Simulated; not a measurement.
## HCl (Imm2), one atom moved over a plane

Computed with an electronic-structure code, DFT LDA, scalar-relativistic, plane waves, PAW. The runs took a 420 eV cutoff, a Γ-centred 8×8×8 mesh and Gaussian smearing (0.05 eV). No spin polarisation. Energies are free energies at this smearing, counted from the undisturbed cell; pressure is positive in compression.

Reference structure (as given, not relaxed at this level; it stands at -0.2 GPa, and it needn't be the usual structure):

```yaml
crystal:
  lattice:
    - [-2.12537, 2.87418, 2.17190]
    - [2.12537, -2.87418, 2.17190]
    - [2.12537, 2.87418, -2.17190]
  atoms:
    - { symbol: H, position: [0.68652, 0.68652, 0.00000] }
    - { symbol: Cl, position: [0.98148, 0.98148, 0.00000] }
```

The cell holds molecules and no dispersion correction was added, so their binding is poorly described.

Atom 2 (Cl) is moved by p along (0.000, 1.000, 0.000) and q along (0.000, 0.000, 1.000) (Å), all else fixed. Points are written (p, q).

Energy above the undisturbed cell in eV/cell (a dash: not computed):

```
 p \ q  -0.300  -0.150  0.000  0.150  0.300
-0.300    1.80    0.28  -0.01   0.27   0.79
-0.150    2.45       –  -0.01      –   0.72
 0.000    2.71    0.54   0.00      –   0.70
 0.150    2.45       –  -0.01      –   0.72
 0.300    1.80    0.28  -0.01   0.27   0.79
```

Pressure in GPa:

| p \ q | -0.300 | -0.150 | 0.000 | 0.150 | 0.300 |
| --- | --- | --- | --- | --- | --- |
| -0.300 | 17.2 | 5.4 | -1.5 | -5.5 | -7.6 |
| -0.150 | 21.0 | – | -0.6 | – | -7.4 |
| 0.000 | 22.4 | 8.0 | -0.2 | – | -7.3 |
| 0.150 | 21.0 | – | -0.6 | – | -7.4 |
| 0.300 | 17.2 | 5.4 | -1.5 | -5.5 | -7.6 |

Gap on the k-mesh in eV:

| p \ q | -0.300 | -0.150 | 0.000 | 0.150 | 0.300 |
| --- | --- | --- | --- | --- | --- |
| -0.300 | 5.78 | 5.33 | 4.64 | 3.75 | 2.80 |
| -0.150 | 5.85 | – | 4.76 | – | 2.88 |
| 0.000 | 5.87 | 5.46 | 4.80 | – | 2.91 |
| 0.150 | 5.85 | – | 4.76 | – | 2.88 |
| 0.300 | 5.78 | 5.33 | 4.64 | 3.75 | 2.80 |

Time and hardware: 12 of the runs behind this (LDA single point; inputs of 2 atoms) took 6.2 to 9.8 s of wall time each (median 7.2 s), on one thread (processor not recorded). The program was a development build.
